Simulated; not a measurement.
TiSe:

```xyz
4
Lattice="3.5590 0.0000 0.0000 -1.7795 3.0822 0.0000 0.0000 0.0000 6.2200" Properties=species:S:1:pos:R:3 pbc="T T T"
Se    1.7795    1.0274    4.6650
Se    0.0000    2.0548    1.5550
Ti    0.0000    0.0000    3.1100
Ti    0.0000    0.0000    0.0000
```

Base run:

```yaml
Program: an electronic-structure code
Functional: r2SCAN
Potentials_or_basis: built-in PAW
Cutoff: "500 eV (not typed: the program's choice for these potentials)"
k_mesh: 9 × 9 × 5
Occupations: fermi-dirac, width 0.05 eV
Spin: no spin polarisation
```

Its results: band gap on the k mesh none (metal or under the smearing width); pressure 3.8 GPa.

Task: The run is repeated on the same cell with these changes: functional from r2SCAN to PBE; cutoff from 500 eV (not typed: the program's choice for these potentials) to 420 eV (not typed: the program's choice for these potentials). What comes out?

Result: Band gap on the k mesh none (metal or under the smearing width); pressure 4.6 GPa.

Caveats: the PAW data sets come from PBE, with cores solved anew for the run's functional, which leaves a small shift of forces and pressure (some runs).

Wall-clock times with 4 atoms in the input: PBE band structure, 7.4 s; r2SCAN band structure, 13 s. They ran on one thread of Intel Xeon at 2.3 GHz. This isn't a like-for-like benchmark. The hosts were shared, and the program was a development build.
